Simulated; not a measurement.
A plane-wave DFT run (scalar-relativistic PAW potentials unless the input names others): input and command.

```yaml
crystal:
  lattice:
    - [3.3881782109, 0.0, 0.0]
    - [-1.6940891055, 2.9342484032, 0.0]
    - [0.0, 0.0, 30.3322879559]
  atoms:
    - { symbol: Hf, position: [0.3333333333, 0.6666666667, 0.2472612686] }
    - { symbol: S, position: [0.0, 0.0, 0.3054046994] }
    - { symbol: Hf, position: [0.3333333333, 0.6666666667, 0.3635481302] }
    - { symbol: Hf, position: [0.6666666667, 0.3333333333, 0.4418565692] }
    - { symbol: S, position: [0.0, 0.0, 0.5] }
    - { symbol: Hf, position: [0.6666666667, 0.3333333333, 0.5581434308] }
    - { symbol: Hf, position: [0.3333333333, 0.6666666667, 0.6364518698] }
    - { symbol: S, position: [0.0, 0.0, 0.6945953006] }
    - { symbol: Hf, position: [0.3333333333, 0.6666666667, 0.7527387314] }
basis:
  ecutwfc: 420
kpoints:
  mp_grids: { grid: [12, 12, 1] }
hamiltonian:
  xc: pbe
scf:
  occupations: { method: gaussian, width: 0.1 }
  max_iter: 60
output:
  forces: true
  eigenvalues: true
  stress: true
efield:
  axis: 3
  dipole_correction: true
  ramp_width: 0.04
```

```bash
dft run input.yaml --threads 1 --pin off --max-ram 2560MiB --backend cpu --events-out ev --progress --plain --runs-dir out
```

**Question.** Will this input run?

**Answer.** The program refuses it, because of a misspelt key (the key kpoints.mp_grid typed as mp_grids). With the key spelt rightly it is accepted.

Abridged log:
```
Error: YAML parse error: error: line 19 column 3: unknown field `mp_grids`, expected one of mp_grid, list, band_path, initial_grid, further_shifts
  --> <input>:19:3
   |
17 |   ecutwfc: 420
18 | kpoints:
19 |   mp_grids: { grid: [12, 12, 1] }
   |   ^ unknown field `mp_grids`, expected one of mp_grid, list, band_path, initial_grid, further_shifts
20 | hamiltonian:
21 |   xc: pbe
   |
```